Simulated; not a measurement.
# ZnNi: what the functional changes

How much do pressure and electronic structure of ZnNi hang on the functional? The cell is held and solved under LDA, PBEsol, r²SCAN.

Method: DFT, scalar-relativistic, functionals as named in each step.

**1. The structure to begin with**

The structure is cubic, space group Pm-3m (No. 221). Conventional cell: a = 2.908 Å, b = 2.908 Å, c = 2.908 Å, α = 90.00°, β = 90.00°, γ = 90.00°. Around Zn (site symmetry m-3m) lie 8 Ni at 2.52 Å. Ni (site symmetry m-3m) is surrounded by 8 Zn at 2.52 Å.

Structure file:

```
CELL_PARAMETERS angstrom
2.90830 0.00000 0.00000
0.00000 2.90830 0.00000
0.00000 0.00000 2.90830
ATOMIC_POSITIONS crystal
Zn 0.50000 0.50000 0.50000
Ni 0.00000 0.00000 0.00000
```

Atoms are numbered in the order of the input: Zn1, Ni2.

**2. LDA, LAPW**

Contents of input.yaml:

```yaml
crystal:
  lattice:
    - [2.9083, 0.0, 0.0]
    - [0.0, 2.9083, 0.0]
    - [0.0, 0.0, 2.9083]
  atoms:
    - { symbol: Zn, position: [0.5, 0.5, 0.5] }
    - { symbol: Ni, position: [0.0, 0.0, 0.0], spin: 1.5 }
magnetization:
  spin_polarized: true
kpoints:
  mp_grid: { grid: [13, 13, 13] }
  band_path:
    path:
      - [0.0, 0.0, 0.0]
      - [0.0, 0.5, 0.0]
      - [0.5, 0.5, 0.0]
      - [0.0, 0.0, 0.0]
      - [0.5, 0.5, 0.5]
      - [0.0, 0.5, 0.0]
      - [0.5, 0.5, 0.5]
      - [0.5, 0.5, 0.0]
    npoints: 5
scf:
  occupations: { method: fermi_dirac, width: 0.05 }
hamiltonian:
  xc: lda
  pseudopotentials: { kind: all_electron, lapw: { basis_error: 0.0005 } }
output:
  forces: true
  stress: true
  eigenvalues: true
```

Output (excerpt; [...] marks lines left out):

```text
LAPW: plane waves up to 9.256 Å⁻¹, error target 5.0e-4 eV per atom; small_component_spin mean_spin; Ni in spheres of 1.257 Å, 18 of its electrons in bands, Dirac shells []; Zn in spheres of 1.261 Å, 20 of its electrons in bands, Dirac shells []
[...]
Pseudopotentials: kind: all_electron
Pseudopotential: Zn, LAPW, valence charge 20, Koelling and Harmon's equation, gaussian nucleus
Pseudopotential: Ni, LAPW, valence charge 18, Koelling and Harmon's equation, gaussian nucleus
Functional definition: SPW92
[...]
Crystal: 2 atoms, lattice volume = 24.599 Å³
Basis set: ecut = 326.3900234248205 eV, 341 PW (Γ), exchange–correlation at level 2
Bands: 24, of which v1, the nominal top of the filled ones, is band 19 counted from 1 (18 counted from 0)
Symmetry: 48 space group operations
Space group: Pm-3m (ITA 221), of the structure as read, at distance tolerance 2.9e-5 Å
Magnetic group: BNS 221.92 (UNI 1594), of the structure as read, at distance tolerance 2.9e-5 Å
k-points: 84 of 2197
[...]
Starting moments: Σ|m| = 1.5 μB on 1 of 2 sites
[...]
SCF iter   1: F=—  HF=-90117.943995 eV  |F-HF|=—  |Δ(HF+E_count)|=         —  Δρ=6.14e-2 (↑3.22e-2 ↓6.14e-2)  dr2=9.73e-1  dr2_m=4.02e-1  M=0.198 μB ∫|m|=0.243 μB  β_m=0.30  ethr=2.56e-3  ⟨swp⟩=2.1  Hψ=25628  notcnv=0
[...]
the basis was enlarged: its passes take 148.8 KiB over the memory plan, 2 of 2 planned eigensolver slots
[...]
SCF iter  11: F=-90117.415119 eV  HF=-90117.415119 eV  |F-HF|=5.82e-11  |Δ(HF+E_count)|=  2.04e-10  Δρ=1.47e-7 (↑9.50e-8 ↓1.47e-7)  dr2=2.06e-11  dr2_m=2.98e-13  M=-0.000 μB ∫|m|=0.000 μB  ethr=7.34e-12  ⟨swp⟩=2.0  Hψ=11270  notcnv=0
[...]
WARN: the starting moments were not kept: the SCF closed with an absolute magnetisation of 3.6e-6 μB, where they sum to 1.5 μB in size (1 site). That is at most 0.1 of that sum. Measured as dr2_m measures the in/out step, that magnetisation stands 2.2e-12 eV from none, at or under the [...]
NSCF: frozen V_eff on 36 k-points
SCF converged after 11 iterations
Magnetization: -0.0000 μB (19.0000 up, 19.0000 down)
Absolute magnetization: 0.0000 μB (∫|ρ↑−ρ↓|)
Spin contamination: 0.0000 ħ² per cell (⟨S²⟩ above its minimum at these occupations)
Per-site moments (μB) at R_I (Å): [(1.9979297505301474e-7, 1.2612246842854051), (-2.9142425646000447e-6, 1.257436960009894)]
Free energy (F): -90117.415119 eV
[...]
E sigma→0 (E₀):  -90117.409346 eV
Entropy (-TS):   -0.011547 eV (-5.774 meV/atom)
Fermi energy:    16.058567 eV
[...]
--- Forces (eV/Å), atoms counted from 1 ---
  atom   1  Zn    -0.00000000     0.00000000     0.00000000
  atom   2  Ni     0.00000000     0.00000000    -0.00000000
[...]
--- Stress (GPa, compression-positive) ---
      -15.820385       0.000000       0.000000
        0.000000     -15.820385       0.000000
        0.000000       0.000000     -15.820385
  P = ⅓ Tr σ = -15.8204 GPa (-158.204 kbar)
--- Band table (eV; the first three rows and the last of 168) ---
  k-point 0 ↑: bands = ["-108.9778", "-85.9573", "-63.5960", "-63.5960", "-63.5960", "-46.7902", "-46.7902", "-46.7902", "6.1353", "8.5628", "8.5628", "9.3047", "9.3047", "9.3047", "13.9705", "13.9705", "15.1876", "15.1876", "15.1876", "23.1081", "23.1081", "23.1081", "28.6445", "28.6445"]
[...]
```

It took 31 s on 1 thread, shared host.

Read from it: pressure -15.82 GPa; no gap; the start moments died away.

**3. LDA, PAW**

Edit input.yaml of step 2 so:

```diff
@@ -27,3 +27,3 @@
   xc: lda
-  pseudopotentials: { kind: all_electron, lapw: { basis_error: 0.0005 } }
+  pseudopotentials: { kind: paw }
 output:
@@ -32 +32,2 @@
   eigenvalues: true
+  efg: { contact_densities: true }
```

Output (excerpt; [...] marks lines left out):

```text
[...]
Pseudopotentials: kind: paw
Pseudopotential: Zn, paw, valence charge 12, recommended cutoff 420 eV (normal)
Pseudopotential: Ni, paw, valence charge 18, recommended cutoff 420 eV (normal)
Functional definition: SPW92
[...]
Crystal: 2 atoms, lattice volume = 24.599 Å³
Basis set: ecut = 420 eV, 461 PW (Γ)
Bands: 20, of which v1, the nominal top of the filled ones, is band 15 counted from 1 (14 counted from 0)
Symmetry: 48 space group operations
Space group: Pm-3m (ITA 221), of the structure as read, at distance tolerance 2.9e-5 Å
Magnetic group: BNS 221.92 (UNI 1594), of the structure as read, at distance tolerance 2.9e-5 Å
k-points: 84 of 2197
[...]
Starting moments: Σ|m| = 1.5 μB on 1 of 2 sites
[...]
SCF iter   1: F=—  HF=-9018.872212 eV  |F-HF|=—  |Δ(HF+E_count)|=         —  Δρ=1.21e-1 (↑1.14e-1 ↓1.21e-1)  dr2=1.38e0  dr2_m=2.77e0  M=0.268 μB ∫|m|=0.328 μB  β_m=0.30  ethr=3.10e-3  ⟨swp⟩=5.3  Hψ=14282  notcnv=0
[...]
WARN: the starting moments were not kept: the SCF closed with an absolute magnetisation of 2.7e-6 μB, where they sum to 1.5 μB in size (1 site). That is at most 0.1 of that sum. Measured as dr2_m measures the in/out step, that magnetisation stands 1.9e-11 eV from none, at or under the [...]
  atom   1  Zn     0.00000000    -0.00000000    -0.00000000
  atom   2  Ni    -0.00000000     0.00000000     0.00000000
[...]
--- Stress (GPa, compression-positive) ---
      -15.801850      -0.000000      -0.000000
        0.000000     -15.801850       0.000000
        0.000000       0.000000     -15.801850
  P = ⅓ Tr σ = -15.8019 GPa (-158.019 kbar)
--- PAW observables at the nuclei: V_zz in 10²¹ V/m², potentials from the cell's mean, atoms counted from 1 ---
  atom   1  Zn V_zz =    +0.000000   η = 0.0000   by run symmetry: forbidden
            electrostatic potential = -3949.496987 V   contact ρ = 165752.766372 e/Å³   contact ρ_s (e/Å³): all electrons +0.000003, valence +0.000002
  atom   2  Ni V_zz =    +0.000000   η = 0.0000   by run symmetry: forbidden
            electrostatic potential = -3573.840423 V   contact ρ = 129689.568193 e/Å³   contact ρ_s (e/Å³): all electrons -0.000012, valence -0.000020
--- Band table (eV; the first three rows and the last of 168) ---
  k-point 0 ↑: bands = ["-87.7834", "-48.6150", "-48.6150", "-48.6150", "4.3119", "6.7301", "6.7301", "7.4697", "7.4697", "7.4697", "12.1492", "12.1492", "13.3671", "13.3671", "13.3671", "21.2924", "21.2924", "21.2924", "26.8180", "26.8180"]
[...]
```

Run time: 5.8 s. Hardware: 1 thread, shared host.

In short: pressure -15.80 GPa; no gap; the start moments died away.

**4. PBEsol, LAPW**

Edit input.yaml of step 3 so:

```diff
@@ -26,4 +26,4 @@
 hamiltonian:
-  xc: lda
-  pseudopotentials: { kind: paw }
+  xc: pbesol
+  pseudopotentials: { kind: all_electron, lapw: { basis_error: 0.0005 } }
 output:
@@ -32,2 +32 @@
   eigenvalues: true
-  efg: { contact_densities: true }
```

Output (excerpt; [...] marks lines left out):

```text
LAPW: plane waves up to 9.252 Å⁻¹, error target 5.0e-4 eV per atom; small_component_spin mean_spin; Ni in spheres of 1.257 Å, 18 of its electrons in bands, Dirac shells []; Zn in spheres of 1.261 Å, 20 of its electrons in bands, Dirac shells []
[...]
Pseudopotentials: kind: all_electron
Pseudopotential: Zn, LAPW, valence charge 20, Koelling and Harmon's equation, gaussian nucleus
Pseudopotential: Ni, LAPW, valence charge 18, Koelling and Harmon's equation, gaussian nucleus
Functional definition: PBEsol
[...]
Crystal: 2 atoms, lattice volume = 24.599 Å³
Basis set: ecut = 326.10561722893175 eV, 341 PW (Γ), exchange–correlation at level 2
Bands: 24, of which v1, the nominal top of the filled ones, is band 19 counted from 1 (18 counted from 0)
Symmetry: 48 space group operations
Space group: Pm-3m (ITA 221), of the structure as read, at distance tolerance 2.9e-5 Å
Magnetic group: BNS 221.92 (UNI 1594), of the structure as read, at distance tolerance 2.9e-5 Å
k-points: 84 of 2197
[...]
WARN: the starting moments were not kept: the SCF closed with an absolute magnetisation of 1.2e-6 μB, where they sum to 1.5 μB in size (1 site). That is at most 0.1 of that sum. Measured as dr2_m measures the in/out step, that magnetisation stands 1.6e-13 eV from none, at or under the [...]
NSCF: frozen V_eff on 36 k-points
SCF converged after 13 iterations
Magnetization: 0.0000 μB (19.0000 up, 19.0000 down)
Absolute magnetization: 0.0000 μB (∫|ρ↑−ρ↓|)
Spin contamination: 0.0000 ħ² per cell (⟨S²⟩ above its minimum at these occupations)
Per-site moments (μB) at R_I (Å): [(8.465205958430033e-8, 1.261164263814401), (7.667700199220917e-7, 1.257497380480898)]
Free energy (F): -90183.504799 eV
[...]
E sigma→0 (E₀):  -90183.498915 eV
Entropy (-TS):   -0.011767 eV (-5.884 meV/atom)
Fermi energy:    16.302862 eV
[...]
--- Forces (eV/Å), atoms counted from 1 ---
  atom   1  Zn    -0.00000000     0.00000000     0.00000000
  atom   2  Ni    -0.00000000     0.00000000    -0.00000000
[...]
--- Stress (GPa, compression-positive) ---
      -10.097047       0.000000       0.000000
        0.000000     -10.097047       0.000000
        0.000000       0.000000     -10.097047
  P = ⅓ Tr σ = -10.0970 GPa (-100.970 kbar)
--- Band table (eV; the first three rows and the last of 168) ---
[... band rows left out ...]
[...]
```

Wall time 33 s (1 thread, shared host).

This run gives: pressure -10.10 GPa; no gap; the start moments died away.

**5. PBEsol, PAW**

Edit input.yaml of step 4 so:

```diff
@@ -27,3 +27,3 @@
   xc: pbesol
-  pseudopotentials: { kind: all_electron, lapw: { basis_error: 0.0005 } }
+  pseudopotentials: { kind: paw }
 output:
@@ -32 +32,2 @@
   eigenvalues: true
+  efg: { contact_densities: true }
```

Output (excerpt; [...] marks lines left out):

```text
[...]
Pseudopotentials: kind: paw
Pseudopotential: Zn, paw, valence charge 12, recommended cutoff 420 eV (normal)
Pseudopotential: Ni, paw, valence charge 18, recommended cutoff 420 eV (normal)
Functional definition: PBEsol
[...]
Crystal: 2 atoms, lattice volume = 24.599 Å³
Basis set: ecut = 420 eV, 461 PW (Γ), exchange–correlation on 40×40×40 points (8 copies of the dense FFT grid, shifted against one another)
Bands: 20, of which v1, the nominal top of the filled ones, is band 15 counted from 1 (14 counted from 0)
Symmetry: 48 space group operations
Space group: Pm-3m (ITA 221), of the structure as read, at distance tolerance 2.9e-5 Å
Magnetic group: BNS 221.92 (UNI 1594), of the structure as read, at distance tolerance 2.9e-5 Å
k-points: 84 of 2197
[...]
Starting moments: Σ|m| = 1.5 μB on 1 of 2 sites
[...]
WARN: the starting moments were not kept: the SCF closed with an absolute magnetisation of 5.3e-6 μB, where they sum to 1.5 μB in size (1 site). That is at most 0.1 of that sum. Measured as dr2_m measures the in/out step, that magnetisation stands 7.2e-11 eV from none, at or under the [...]
  atom   1  Zn     0.00000000     0.00000000     0.00000000
  atom   2  Ni    -0.00000000    -0.00000000    -0.00000000
[...]
--- Stress (GPa, compression-positive) ---
      -10.114169      -0.000000       0.000000
       -0.000000     -10.114169       0.000000
        0.000000       0.000000     -10.114169
  P = ⅓ Tr σ = -10.1142 GPa (-101.142 kbar)
--- PAW observables at the nuclei: V_zz in 10²¹ V/m², potentials from the cell's mean, atoms counted from 1 ---
  atom   1  Zn V_zz =    -0.000000   η = 0.0000   by run symmetry: forbidden
            electrostatic potential = -3949.478413 V   contact ρ = 166278.595071 e/Å³   contact ρ_s (e/Å³): all electrons +0.000005, valence +0.000005
  atom   2  Ni V_zz =    -0.000000   η = 0.0000   by run symmetry: forbidden
            electrostatic potential = -3573.946130 V   contact ρ = 130119.735254 e/Å³   contact ρ_s (e/Å³): all electrons -0.000019, valence -0.000033
--- Band table (eV; the first three rows and the last of 168) ---
  k-point 0 ↑: bands = ["-88.0523", "-48.6020", "-48.6020", "-48.6020", "4.5345", "7.0538", "7.0538", "7.8080", "7.8080", "7.8080", "12.4047", "12.4047", "13.6230", "13.6230", "13.6230", "21.5573", "21.5573", "21.5573", "26.9389", "26.9389"]
[...]
```

It took 6.5 s on 1 thread, shared host.

This run gives: pressure -10.11 GPa; no gap; the start moments died away.

**6. r²SCAN, LAPW**

Edit input.yaml of step 5 so:

```diff
@@ -26,4 +26,4 @@
 hamiltonian:
-  xc: pbesol
-  pseudopotentials: { kind: paw }
+  xc: r2scan
+  pseudopotentials: { kind: all_electron, lapw: { basis_error: 0.0005 } }
 output:
@@ -32,2 +32 @@
   eigenvalues: true
-  efg: { contact_densities: true }
```

Output (excerpt; [...] marks lines left out):

```text
LAPW: plane waves up to 9.251 Å⁻¹, error target 5.0e-4 eV per atom; small_component_spin mean_spin; Ni in spheres of 1.258 Å, 18 of its electrons in bands, Dirac shells []; Zn in spheres of 1.261 Å, 20 of its electrons in bands, Dirac shells []
[...]
Pseudopotentials: kind: all_electron
Pseudopotential: Zn, LAPW, valence charge 20, Koelling and Harmon's equation, gaussian nucleus
Pseudopotential: Ni, LAPW, valence charge 18, Koelling and Harmon's equation, gaussian nucleus
Functional definition: r2SCAN
[...]
Crystal: 2 atoms, lattice volume = 24.599 Å³
Basis set: ecut = 326.06525953270875 eV, 341 PW (Γ), exchange–correlation at level 3
Bands: 24, of which v1, the nominal top of the filled ones, is band 19 counted from 1 (18 counted from 0)
Symmetry: 48 space group operations
Space group: Pm-3m (ITA 221), of the structure as read, at distance tolerance 2.9e-5 Å
[...]
SCF converged after 14 iterations
Magnetization: 0.1928 μB (19.0964 up, 18.9036 down)
Absolute magnetization: 0.2570 μB (∫|ρ↑−ρ↓|)
Spin contamination: 0.0109 ħ² per cell (⟨S²⟩ above its minimum at these occupations)
Per-site moments (μB) at R_I (Å): [(-0.010020953722758463, 1.2611400142006997), (0.2216225383333814, 1.2575216300945995)]
Free energy (F): -90271.377439 eV
[...]
E sigma→0 (E₀):  -90271.374806 eV
Entropy (-TS):   -0.005267 eV (-2.634 meV/atom)
Fermi energy:    16.342947 eV
[...]
--- Forces (eV/Å), atoms counted from 1 ---
  atom   1  Zn    -0.00000000     0.00000000    -0.00000000
  atom   2  Ni    -0.00000000     0.00000000     0.00000000
[...]
--- Stress (GPa, compression-positive) ---
       -8.909663      -0.000000       0.000000
       -0.000000      -8.909663       0.000000
        0.000000       0.000000      -8.909663
  P = ⅓ Tr σ = -8.9097 GPa (-89.097 kbar)
--- Band table (eV; the first three rows and the last of 168) ---
[... band rows left out ...]
[...]
```

Run time: 45 s. Hardware: 1 thread, shared host.

This run gives: pressure -8.91 GPa; no gap; spin moments Zn1 -0.01, Ni2 0.22 μB.

**7. r²SCAN, PAW**

Edit input.yaml of step 6 so:

```diff
@@ -27,3 +27,3 @@
   xc: r2scan
-  pseudopotentials: { kind: all_electron, lapw: { basis_error: 0.0005 } }
+  pseudopotentials: { kind: paw }
 output:
@@ -32 +32,2 @@
   eigenvalues: true
+  efg: { contact_densities: true }
```

Output (excerpt; [...] marks lines left out):

```text
[...]
Pseudopotentials: kind: paw
Pseudopotential: Zn, paw, valence charge 12, recommended cutoff 500 eV (meta_gga)
Pseudopotential: Ni, paw, valence charge 18, recommended cutoff 500 eV (meta_gga)
Functional definition: r2SCAN
[...]
Crystal: 2 atoms, lattice volume = 24.599 Å³
Basis set: ecut = 500 eV, 619 PW (Γ), exchange–correlation on 96×96×96 points (64 copies of the dense FFT grid, shifted against one another)
Bands: 20, of which v1, the nominal top of the filled ones, is band 15 counted from 1 (14 counted from 0)
Symmetry: 48 space group operations
Space group: Pm-3m (ITA 221), of the structure as read, at distance tolerance 2.9e-5 Å
Magnetic group: BNS 221.92 (UNI 1594), of the structure as read, at distance tolerance 2.9e-5 Å
k-points: 84 of 2197
[...]
Starting moments: Σ|m| = 1.5 μB on 1 of 2 sites
[...]
       -8.919837       0.000000      -0.000000
       -0.000000      -8.919837       0.000000
        0.000000       0.000000      -8.919837
  P = ⅓ Tr σ = -8.9198 GPa (-89.198 kbar)
--- PAW observables at the nuclei: V_zz in 10²¹ V/m², potentials from the cell's mean, atoms counted from 1 ---
  atom   1  Zn V_zz =    -0.000000   η = 0.0000   by run symmetry: forbidden
            electrostatic potential = -3950.305299 V   contact ρ = 166461.220979 e/Å³   contact ρ_s (e/Å³): all electrons -0.124033, valence -0.122495
  atom   2  Ni V_zz =    -0.000000   η = 0.0000   by run symmetry: forbidden
            electrostatic potential = -3574.520698 V   contact ρ = 130272.454615 e/Å³   contact ρ_s (e/Å³): all electrons +0.546839, valence +1.135851
--- Band table (eV; the first three rows and the last of 168) ---
  k-point 0 ↑: bands = ["-92.1986", "-51.1234", "-51.1234", "-51.1234", "4.1655", "6.7169", "6.7169", "7.5089", "7.5089", "7.5089", "12.1028", "12.1028", "13.4329", "13.4329", "13.4329", "22.0047", "22.0047", "22.0047", "27.2092", "27.2092"]
[...]
```

Wall time 14 s (1 thread, shared host).

In short: pressure -8.92 GPa; no gap; spin moments Zn1 -0.01, Ni2 0.21 μB.

**8. Comparison**

| run | pressure (GPa) | moment Ni2 (μB) | SCF cycles, all passes | time |
| --- | --- | --- | --- | --- |
| LDA, LAPW | -15.82 | 0.00 | 11 | 31 s |
| LDA, PAW | -15.80 | 0.00 | 12 | 5.8 s |
| PBEsol, LAPW | -10.10 | 0.00 | 13 | 33 s |
| PBEsol, PAW | -10.11 | 0.00 | 13 | 6.5 s |
| r²SCAN, LAPW | -8.91 | 0.22 | 14 | 45 s |
| r²SCAN, PAW | -8.92 | 0.21 | 18 | 14 s |

**9. Outcome**

```
               quantity       value
   pressure, LDA (LAPW)  -15.82 GPa
pressure, PBEsol (LAPW)  -10.10 GPa
pressure, r²SCAN (LAPW)   -8.91 GPa
```

What this shows: At the same cell the pressure rises in the order LDA (-15.8 GPa) < PBEsol (-10.1 GPa) < r²SCAN (-8.9 GPa) (LAPW): the lower it is, the smaller the cell that the functional wants. Over the pairs set side by side here (LDA, PBEsol, r²SCAN), PAW stays within 0.02 GPa of LAPW. The magnetic state is the one reached from the start moments in this cell; it needn't be the ground state.
